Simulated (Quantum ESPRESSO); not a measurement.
**AlP: phonons with LDA**

**What was measured.**

A printed reference work, textbook reports, for a bulk crystal of AlP: high-frequency dielectric constant 7.56.

Crystal: AlP.

```
CELL_PARAMETERS angstrom
0.00000 2.72550 2.72550
2.72550 0.00000 2.72550
2.72550 2.72550 0.00000
ATOMIC_POSITIONS crystal
P 0.75000 0.75000 0.75000
Al 0.00000 0.00000 0.00000
```

```yaml
Program: Quantum ESPRESSO 7.5
Task: phonons
Functional: LDA
Potentials_or_basis: PseudoDojo 0.4.1 SR LDA stringent
Cutoff: 653 eV
Density_cutoff: 2612 eV
k_mesh: 6 × 6 × 6, shifted
Occupations: fermi-dirac, width 0.05 eV
Spin: no spin polarisation
Form_of_the_LDA_correlation: PW92
Mixing_beta: 0.5
Most_SCF_iterations: 120
SCF_threshold: 4e-10 Ry
```

| Property | Result |
| --- | --- |
| Relaxed volume | 19.97 Å³/atom |
| Relaxed cell | a = 3.837 Å, b = 3.837 Å, c = 3.837 Å, α = 60.00°, β = 60.00°, γ = 60.00° |
| Space group after relaxing (to 0.05 Å) | F-43m (No. 216) |
| Pressure after relaxing | 0.0 GPa |
| Electronic dielectric tensor (diagonal) | 8.32 |
| Born charges (mean of the diagonal) | P -2.20; Al +2.20 e |
| Highest phonon frequency at Γ, LO-TO splitting left out | 441 cm⁻¹ |
| Static dielectric tensor (diagonal) | 10.45 |

Step by step:
```
step  energy change (eV)  largest force (eV/Å)  pressure (GPa)  volume (Å³)
   1              0.0000                0.0000           -1.18        40.49
   2             -0.0014                0.0000           -0.66        40.25
   3             -0.0020                0.0000            0.01        39.94
   4             -0.0020                0.0000            0.00        39.95
```

Final structure:
```cif
data_structure
_symmetry_space_group_name_H-M 'P 1'
_symmetry_Int_Tables_number 1
_cell_length_a 3.8371
_cell_length_b 3.8371
_cell_length_c 3.8371
_cell_angle_alpha 60.000
_cell_angle_beta 60.000
_cell_angle_gamma 60.000
_cell_volume 39.95
loop_
_atom_site_label
_atom_site_type_symbol
_atom_site_fract_x
_atom_site_fract_y
_atom_site_fract_z
_atom_site_occupancy
P1 P 0.75000 0.75000 0.75000 1
Al1 Al 0.00000 0.00000 0.00000 1
```

Levels at points of the mesh, in eV from the valence-band top:
```
           k point  band 2  band 3  band 4  band 5  band 6  band 7
(0.08, 0.08, 0.08)   -0.58    0.00    0.00    3.67    4.72    4.72
```

Phonon frequencies in cm⁻¹ (negative: imaginary):
```tsv
q point	frequencies
(0.000, 0.000, 0.000)	2 2 2 441 441 441
```

Electronic dielectric tensor:
```
8.32 0.00 0.00
0.00 8.32 0.00
0.00 0.00 8.32
```

Born effective charge tensors (e):
atom 1, P
```
-2.20  0.00  0.00
 0.00 -2.20  0.00
 0.00  0.00 -2.20
```
atom 2, Al
```
2.20 0.00 0.00
0.00 2.20 0.00
0.00 0.00 2.20
```

Optical modes at Γ, degenerate ones joined, polar ones without the macroscopic field:
```tsv
cm⁻¹	components	symmetry	active in	IR intensity, summed ((D/Å)²/amu)
441	3	T2	IR and Raman	23.30
```

Zone-centre frequencies without and with the macroscopic field along z (cm⁻¹):
|  | optical modes in rising order |
| --- | --- |
| without | 441 441 441 |
| with the field | 441 441 494 |

Static dielectric tensor, electrons and zone-centre modes:
```
10.45  0.00  0.00
 0.00 10.45  0.00
 0.00  0.00 10.45
```

It took 76 s on 1 thread of Arm Neoverse V1, with other jobs on the host, peak memory 0.05 GiB.

Measured high-frequency dielectric constant of AlP: 7.56 (a printed reference work, textbook). This calculation gives 8.32 (+10.1 %).
